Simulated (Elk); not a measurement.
Here is an Elk 11.2.3 (patched build) calculation.

elk.in

```
tasks
  0
  21

xctype
  100 208 12

rgkmax
  8.0

gmaxvr
  14.0

lmaxapw
  10

lmaxo
  10

nrmtscf
  1.5

nempty
  8

epsengy
  1e-05

maxscl
  120

stype
  3

swidth
  0.001837466

mixtype
  1

beta0
  0.15

metagga
  .true.

plot1d
  8 80
  0.0 0.0 0.0
  0.5 0.0 0.0
  0.3333333333 0.3333333333 0.0
  0.0 0.0 0.0
  0.0 0.0 0.5
  0.5 0.0 0.5
  0.3333333333 0.3333333333 0.5
  0.0 0.0 0.5

sppath
  './'

avec
  7.84236341720 0.00000000000 0.00000000000
  -3.92118170860 6.79168594499 0.00000000000
  0.00000000000 0.00000000000 12.73108490160

atoms
  2
  'Cd.in'
  2
  0.6666666667 0.3333333333 0.5000000000   0.000 0.000 0.000
  0.3333333333 0.6666666667 0.0000000000   0.000 0.000 0.000
  'S.in'
  2
  0.6666666667 0.3333333333 0.8750000000   0.000 0.000 0.000
  0.3333333333 0.6666666667 0.3750000000   0.000 0.000 0.000

ngridk
  7 7 4
```

The input Cd.in:

```
 'Cd'                                       : spsymb
 'cadmium'                                  : spname
  -48.0000                                  : spzn
   204912.7176                              : spmass
  0.288675E-06    2.4200    41.8471    600    : rminsp, rmt, rmaxsp, nrmt
  15                                        : nstsp
   1   0   1   2.00000  T                   : nsp, lsp, ksp, occsp, spcore
   2   0   1   2.00000  T
   2   1   1   2.00000  T
   2   1   2   4.00000  T
   3   0   1   2.00000  T
   3   1   1   2.00000  T
   3   1   2   4.00000  T
   3   2   2   4.00000  T
   3   2   3   6.00000  T
   4   0   1   2.00000  T
   4   1   1   2.00000  F
   4   1   2   4.00000  F
   4   2   2   4.00000  F
   4   2   3   6.00000  F
   5   0   1   2.00000  F
   1                                        : apword
    0.1500   0  F                           : apwe0, apwdm, apwve
   0                                        : nlx
   5                                        : nlorb
   0   2                                    : lorbl, lorbord
    0.1500   0  F                           : lorbe0, lorbdm, lorbve
    0.1500   1  F
   1   2                                    : lorbl, lorbord
    0.1500   0  F                           : lorbe0, lorbdm, lorbve
    0.1500   1  F
   2   2                                    : lorbl, lorbord
    0.1500   0  F                           : lorbe0, lorbdm, lorbve
    0.1500   1  F
   1   2                                    : lorbl, lorbord
    0.1500   0  F                           : lorbe0, lorbdm, lorbve
   -2.3934   0  T
   2   2                                    : lorbl, lorbord
    0.1500   0  F                           : lorbe0, lorbdm, lorbve
   -0.4270   0  T
```

File S.in:

```
 'S'                                        : spsymb
 'sulphur'                                  : spname
  -16.0000                                  : spzn
   58450.91931                              : spmass
  0.500000E-06    2.0500    35.5775    400    : rminsp, rmt, rmaxsp, nrmt
   7                                        : nstsp
   1   0   1   2.00000  T                   : nsp, lsp, ksp, occsp, spcore
   2   0   1   2.00000  T
   2   1   1   2.00000  T
   2   1   2   4.00000  T
   3   0   1   2.00000  F
   3   1   1   2.00000  F
   3   1   2   2.00000  F
   1                                        : apword
    0.1500   0  F                           : apwe0, apwdm, apwve
   0                                        : nlx
  4    : nlorb
   0   2                                    : lorbl, lorbord
    0.1500   0  F                           : lorbe0, lorbdm, lorbve
    0.1500   1  F
   1   2                                    : lorbl, lorbord
    0.1500   0  F                           : lorbe0, lorbdm, lorbve
    0.1500   1  F
   0   2                                    : lorbl, lorbord
    0.1500   0  F                           : lorbe0, lorbdm, lorbve
   -0.6346   0  T
   2   2
    0.3000   0  F
    0.3000   1  F
```

Potentials or basis: APW+lo.

Command:

```console
$ OMP_NUM_THREADS=8 elk
```

Question: Estimate the band gap along the path.

Answer: 2.77 eV, direct.

Question: Estimate the band gap on the k mesh.

Answer: 2.77 eV, direct.

Levels at the corners of the path, in eV from the valence-band top:
| point | band 22 | band 23 | band 24 | band 25 | band 26 | band 27 |
| --- | --- | --- | --- | --- | --- | --- |
| Γ | -0.03 | 0.00 | 0.00 | 2.77 | 4.14 | 7.47 |
| M | -1.63 | -1.08 | -0.63 | 4.92 | 5.02 | 6.09 |
| K | -1.58 | -1.58 | -1.38 | 5.70 | 6.15 | 6.15 |
| Γ | -0.03 | 0.00 | 0.00 | 2.77 | 4.14 | 7.47 |
| A | -0.34 | -0.34 | -0.34 | 4.19 | 4.19 | 7.24 |
| L | -1.15 | -1.14 | -1.14 | 4.73 | 4.73 | 6.36 |
| H | -2.06 | -0.97 | -0.97 | 5.56 | 5.56 | 7.10 |
| A | -0.34 | -0.34 | -0.34 | 4.19 | 4.19 | 7.24 |

Caveat: this is a model potential without an energy functional, so only levels have meaning; some core charge leaks from the spheres.

**The experiment to reproduce.**

“Isotope dependence of band-gap energy”, 2008, arxiv:0807.2152 quotes, for a bulk crystal of CdS: band gap 2.5809 ± 0.0002 eV.

Against the measured gap of CdS, 2.5809 eV (quoted in “Isotope dependence of band-gap energy”, 2008, arxiv:0807.2152), the calculated 2.77 eV is off by +0.19 eV. Spin-orbit coupling on Cd is left out. The value is that of TB-mBJ, without temperature or zero-point motion.

The TB-mBJ band structure behind this (4 atoms in its input) took 2 min (wall time) on 8 threads of Intel Xeon 6975P-C (Granite Rapids). The host was shared with other jobs, which can slow a run.
